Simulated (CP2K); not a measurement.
Crystal: CdI2.

```xyz
3
Lattice="4.2440 0.0000 0.0000 -2.1220 3.6754 0.0000 0.0000 0.0000 6.8590" Properties=species:S:1:pos:R:3 pbc="T T T"
I     2.1220    1.2251    5.1497
I     0.0000    2.4503    1.7093
Cd    0.0000    0.0000    0.0000
```

Base run:

- Program: CP2K 2026.2
- Functional: PBE
- Potentials or basis: POTENTIAL_UZH I GTH-PBE-q7, Cd GTH-PBE-q12; TZVP-MOLOPT-PBE-GTH basis
- Density cutoff: 6123 eV
- k mesh: 7 × 7 × 4
- Occupations: gaussian, width 0.05 eV
- Spin: no spin polarisation

Its results: band gap on the k mesh 2.46 eV, indirect (least direct gap 2.65 eV); pressure 2.3 GPa; largest force 0.198 eV/Å.

Question: The run is repeated on the same cell with these changes: functional from PBE to PBEsol; ngrids from 5 to 4. What comes out?

Answer: Band gap on the k mesh 2.33 eV, indirect (least direct gap 2.49 eV); pressure 0.3 GPa; largest force 0.044 eV/Å.

Caveats: spin-orbit coupling is left out, which moves the levels of the heavy elements; an odd mesh through Γ misses points on the zone boundary, where band edges often lie; this functional lacks dispersion, which binds the layers, so the pressure and a relaxed spacing across them are unreliable; the basis of atomic orbitals isn't converged, which shifts pressures, moduli and gaps; the potentials were made for another functional, which shifts forces and pressure (some runs).

Wall time of the runs with 3 atoms in the input: PBE single point, 25 s; PBEsol single point, 25 s. They ran on one thread of Arm Neoverse V2. Launch command: `OMP_NUM_THREADS=1 cp2k.psmp -i cdi2_scf.inp -o cdi2_scf.out`. Each time covers all that its run computed. The hosts were shared, so the times are rough.
